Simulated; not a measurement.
Relax this structure to zero stress and force, keeping its symmetry:

```yaml
crystal:
  lattice:
    - [0.00000, 4.29700, 4.43200]
    - [2.51500, 0.00000, 4.43200]
    - [2.51500, 4.29700, 0.00000]
  atoms:
    - { symbol: Ti, position: [0.00000, 0.00000, 0.00000] }
    - { symbol: Ti, position: [0.25000, 0.25000, 0.25000] }
    - { symbol: Ge, position: [0.66700, 0.66700, 0.33300] }
    - { symbol: Ge, position: [0.33300, 0.33300, 0.66700] }
    - { symbol: Ge, position: [0.58300, 0.58300, 0.91700] }
    - { symbol: Ge, position: [0.91700, 0.91700, 0.58300] }
```

These are results of an electronic-structure code, DFT PBEsol, scalar-relativistic, plane waves, PAW, not measurements.

Settings: cutoff 420 eV, Γ-centred mesh 10×10×10 on the computed 6-atom cell, Gaussian smearing of 0.10 eV; no spin polarisation.

What does it relax to?

The volume decreases by 0.48 Å³/atom to 15.49 Å³/atom, and the energy falls by 21.0 meV/atom. Final structure:
Space group Fddd:1 (No. 70). a = 4.992 Å, b = 8.526 Å, c = 8.733 Å, α = 90.00°, β = 90.00°, γ = 90.00°
```
atom site symmetry x y z
  Ti    8b       222  0.7500  0.7500  0.7500
  Ge   16f       .2.  0.2500  0.5817  0.7500
```

Course of the relaxation (steps run on the plane waves of an earlier cell, and the basis is chosen afresh near the end, so energy and pressure can step there; trial steps that raised the energy were taken back; energies are free energies):

```csv
step,E − E_final (meV/atom),largest force component (eV/Å),P (GPa),V (Å³/atom)
1,21.0,0.124,-2.12,15.97
2,1.6,0.009,1.36,15.31
3,0.0,0.011,-0.06,15.50
4,-0.1,0.004,0.04,15.48
5,-0.1,0.003,0.03,15.48
6,-0.1,0.000,0.00,15.49
7,0.0,0.000,0.00,15.49
```

Cost: a run of the PBEsol cell relaxation behind this (6 atoms in its input) took 6.5 min of wall time on one thread of Arm Neoverse V1, with a peak memory of 0.8 GiB. Launch command: `dft run input.yaml --threads 1 --pin off --max-ram 2560MiB --backend cpu --events-out ev --progress --plain --runs-dir out`. The host was shared with other jobs. The program was a development build.
